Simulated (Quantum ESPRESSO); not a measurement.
**Te2W under changes of volume**

One of the cells (25.750 Å³/atom); the others are scaled copies at fixed shape and fractional positions:

```
CELL_PARAMETERS angstrom
3.49600 0.00000 0.00000
0.00000 6.28200 0.00000
0.00000 0.00000 14.07000
ATOMIC_POSITIONS crystal
W 0.00000 0.90050 0.50000
W 0.50000 0.09950 0.00000
W 0.50000 0.54140 0.51490
W 0.00000 0.45860 0.01490
Te 0.50000 0.80020 0.36000
Te 0.00000 0.19980 0.86000
Te 0.00000 0.85170 0.11070
Te 0.50000 0.14830 0.61070
Te 0.50000 0.35590 0.15510
Te 0.00000 0.64410 0.65510
Te 0.00000 0.29410 0.40350
Te 0.50000 0.70590 0.90350
```

```yaml
Program: Quantum ESPRESSO 7.5
Functional: PBE
Potentials_or_basis: GBRV 1.5 PBE
Cutoff: 612 eV
Density_cutoff: 4898 eV
k_mesh: 6 × 4 × 1
Occupations: fermi-dirac, width 0.05 eV
Spin: no spin polarisation
```

| volume (Å³/atom) | energy over the lowest point (meV/atom) | pressure (GPa) | largest force (eV/Å) |
| --- | --- | --- | --- |
| 24.205 | ? | ? | ? |
| 24.720 | 45.51 | 8.1 | 1.192 |
| 25.235 | 22.40 | 5.4 | 0.798 |
| 25.750 | 7.72 | 3.0 | 0.436 |
| 26.265 | 0.46 | 0.8 | 0.285 |
| 26.780 | 0.00 | -1.2 | 0.363 |
| 27.295 | 5.56 | -3.0 | 0.535 |

Task: What does the run at 24.205 Å³/atom give?

Result: Energy over the lowest point 77.83 meV/atom; pressure 11.2 GPa; largest force 1.619 eV/Å.

Worked out: A Birch-Murnaghan fit of order 3 (a polynomial in V^(-2/3)) to the other rows has its minimum at 26.56 Å³/atom with B0 = V·E''(V) = 101 GPa and B' = 4.6 at fixed shape and positions, which overstates the stiffness. It gives 77.93 meV/atom at 24.205 Å³/atom, against the run's 77.83, and -dE/dV = 11.6 GPa, against 11.2.

Energies are extrapolated to zero smearing.

Caveats: all runs use coarse meshes; this functional lacks dispersion, which binds the layers, so the pressure and a relaxed spacing across them are unreliable (some runs); forces of over 1 eV/Å show positions far from the minimum, so gaps and moduli don't describe the material at rest (some runs).

Time and hardware: 7 timed runs behind this (PBE single point; inputs of 12 atoms) took 2.6 to 3.3 min of wall time each (median 3 min), on 2 MPI ranks of Arm Neoverse V2. Launch command: `OMP_NUM_THREADS=1 mpirun -n 2 pw.x -in pw.in > pw.out`. The hosts were shared with other jobs.
